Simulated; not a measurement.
**WO3 with arsenic replacing W: Gradients around a point defect**

Defect: arsenic replacing W, cell charge -1, 32 atoms; a cell of WO3 (space group Pbcn) built from a Materials Project structure (computed, not necessarily an observed phase), with the ions relaxed around the defect (PBE).

```cif
data_structure
_symmetry_space_group_name_H-M 'P 1'
_symmetry_Int_Tables_number 1
_cell_length_a 7.3661
_cell_length_b 7.7473
_cell_length_c 7.5758
_cell_angle_alpha 90.000
_cell_angle_beta 90.000
_cell_angle_gamma 90.000
_cell_volume 432.33
loop_
_atom_site_label
_atom_site_type_symbol
_atom_site_fract_x
_atom_site_fract_y
_atom_site_fract_z
_atom_site_occupancy
As1 As 0.74824 0.77679 0.01895 1
W2 W 0.74954 0.26452 0.02561 1
W3 W 0.24910 0.22506 0.97134 1
W4 W 0.24994 0.78674 0.48285 1
W5 W 0.75669 0.22119 0.52212 1
W6 W 0.74961 0.72120 0.51372 1
W7 W 0.24861 0.72321 0.98281 1
W8 W 0.25724 0.28300 0.47388 1
O9 O 0.72781 0.74350 0.75572 1
O10 O 0.50457 0.72688 0.02448 1
O11 O 0.29424 0.23841 0.24373 1
O12 O 0.77555 0.74981 0.25388 1
O13 O 0.72346 0.00030 0.00768 1
O14 O 0.99357 0.76776 0.97787 1
O15 O 0.00295 0.22511 0.04481 1
O16 O 0.79159 0.24124 0.75602 1
O17 O 0.00107 0.79068 0.52545 1
O18 O 0.49976 0.29208 0.54073 1
O19 O 0.22687 0.49585 0.01499 1
O20 O 0.00147 0.21296 0.46038 1
O21 O 0.49771 0.27078 0.95750 1
O22 O 0.21117 0.50735 0.46778 1
O23 O 0.70559 0.25400 0.26072 1
O24 O 0.29165 0.01001 0.51592 1
O25 O 0.49672 0.71331 0.47848 1
O26 O 0.70990 0.99682 0.50883 1
O27 O 0.20283 0.26715 0.74144 1
O28 O 0.27057 0.99642 0.96789 1
O29 O 0.77141 0.49376 0.00835 1
O30 O 0.27054 0.72722 0.74388 1
O31 O 0.79035 0.49454 0.50749 1
O32 O 0.22970 0.78235 0.24470 1
```

Sites (sets of like atoms) are named by element and the number of their first atom in this list.

The defect sits at fractional position (0.7482, 0.7768, 0.0189).

Method: Kohn–Sham DFT, PBE, plane waves and PAW, scalar-relativistic, 420 eV cutoff, Γ-centred 3×3×3 k-points, Fermi–Dirac smearing 0.01 eV, cell charge -1.

C_Q = eQV_zz/h, which is 24.18 MHz for Q = 1 b and V_zz = 10²¹ V/m²; η = (V_xx − V_yy)/V_zz.

Moments used: Q(75As) = 311.0 mb; Q(17O) = -25.58 mb. A dash for C_Q marks nuclei without such a moment.

Problem. List the sites by distance from the defect with their parameters.

Solution. The run is not spin-polarised.

| site | atoms alike | distance (Å) | to the next image (Å) | V_zz (10²¹ V/m²) | η | C_Q (MHz) |
| --- | --- | --- | --- | --- | --- | --- |
| As | 1 | 0.00 | 7.37 | 3.79 | 0.21 | 28.5 |
| O13 | 1 | 1.74 | 6.02 | 15.58 | 0.01 | -9.64 |
| O12 | 1 | 1.80 | 5.80 | 14.90 | 0.01 | -9.22 |
| O14 | 1 | 1.84 | 5.57 | 13.55 | 0.06 | -8.38 |
| O10 | 1 | 1.84 | 5.58 | 13.52 | 0.06 | -8.37 |
| O9 | 1 | 2.02 | 5.59 | 9.42 | 0.15 | -5.83 |
| O29 | 1 | 2.20 | 5.56 | 4.75 | 0.22 | -2.94 |
| W7 | 1 | 3.71 | 3.72 | -6.43 | 0.91 | – |
| W6 | 1 | 3.77 | 3.85 | -12.83 | 0.84 | – |
| O18 | 1 | 5.53 | 5.69 | 5.16 | 0.08 | -3.19 |
| W8 | 1 | 6.29 | 6.35 | 14.02 | 0.56 | – |

The nearest sites are listed, then the nearest (where missing) and the farthest of each element: 11 of 32 sites, with |V_zz| up to 22.6 on the others.

In the pure host the sites of O and W aren't cubic and carry a gradient already, which isn't given here, so their values aren't the defect's effect alone.

The impurity has 5 O at 1.74–2.02 Å; also 1 O at 2.20 Å.

The defect repeats with the cell of 32 atoms, so it feels its images. W7, W6, O18 and W8 lie about as near to a second image as to the first, so V_zz and η there (zeros too) aren't those beside a lone defect. A uniform background compensates the cell's charge. Without spin–orbit coupling the gradients at and beside W can be off by some per cent, at some sites by more. Where η is near 1 the sign of V_zz means little.

Cost: the run behind this (32 atoms in its input) needed 22 min of wall time on one thread of Arm Neoverse V1, with a peak memory of 1.3 GiB. Command: `dft run input.yaml --threads 1 --pin off --max-ram 3072MiB --backend cpu --events-out ev --progress --plain --runs-dir out`. The machine was shared, and the program was a development build.
